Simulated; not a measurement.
The system is PdRh.

```
CELL_PARAMETERS angstrom
1.37921 0.79629 4.49525
-1.37921 0.79629 4.49525
0.00000 -1.59258 4.49525
ATOMIC_POSITIONS crystal
Pd 0.00000 0.00000 0.00000
Rh 0.50000 0.50000 0.50000
```

The cell comes from a database or a generator and needn't be the stable form of this composition.

Base run:

```yaml
Program: an electronic-structure code
Functional: LDA
Potentials_or_basis: all-electron LAPW, scalar-relativistic
Cutoff: 265 eV (chosen from the basis error)
Basis_error_allowed: 0.001 eV/atom
k_mesh: 11 × 11 × 11
Occupations: fermi-dirac, width 0.05 eV
Spin: no spin polarisation
```

Its results: pressure -17.3 GPa.

**Question.** The run is repeated on the same cell with these changes: functional from LDA to PBE. What comes out?

**Answer.** Pressure -2.1 GPa.

PBE binds less tightly than LDA, so the same cell stands under more pressure.

Of two timed runs behind this (inputs of 2 atoms), the shorter took 1.9 min of wall time and the longer 2 min, on one thread of Intel Xeon at 2.5 GHz (Skylake/Cascade Lake). The hosts were shared with other jobs. The program was a development build.
